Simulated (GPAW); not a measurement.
## MgSe in GPAW: the effect of dispersion

MgSe:

```
Se Mg
1.0
     0.00000    2.72550    2.72550
     2.72550    0.00000    2.72550
     2.72550    2.72550    0.00000
Se Mg
1 1
Cartesian
  2.7255 2.7255 2.7255
  0.0000 0.0000 0.0000
```

Alike in all runs:

- Program: GPAW 26.7.0
- Task: relaxation of cell and atoms
- Functional: PBEsol
- Potentials or basis: PAW data sets generated in the run's folder for this functional
- Cutoff: 800 eV
- Basis: pw
- k mesh: 8 × 8 × 8
- Occupations: fermi-dirac, width 0.05 eV
- Spin: no spin polarisation

Each run relaxes the cell or the atoms first.

```tsv
dispersion	relaxed volume (Å³/atom)	gap on the mesh (eV)
none	?	?
D3	19.83	1.81
D3(BJ)	19.41	1.84
D3(BJ)-ATM	19.53	1.83
D4	19.84	1.81
```

Q: What does the run with dispersion none give?

A: Relaxed volume 20.25 Å³/atom; gap on the mesh 1.78 eV.

Caveats: the real-space grid changes only in steps as the cell moves; the relaxation stopped at its first step, so nothing moved (some runs).

A k mesh can miss the band edges.

Cost: 5 timed runs behind this (inputs of 2 atoms) needed 15 to 51 s of wall time each (median 31 s), on one thread of Intel Xeon 6975P-C (Granite Rapids). Among them: PBEsol cell relaxation, 15 s; PBEsol+D4 cell relaxation, 51 s. The times give a sense of scale, and aren't a controlled comparison. The hosts were shared with other jobs.
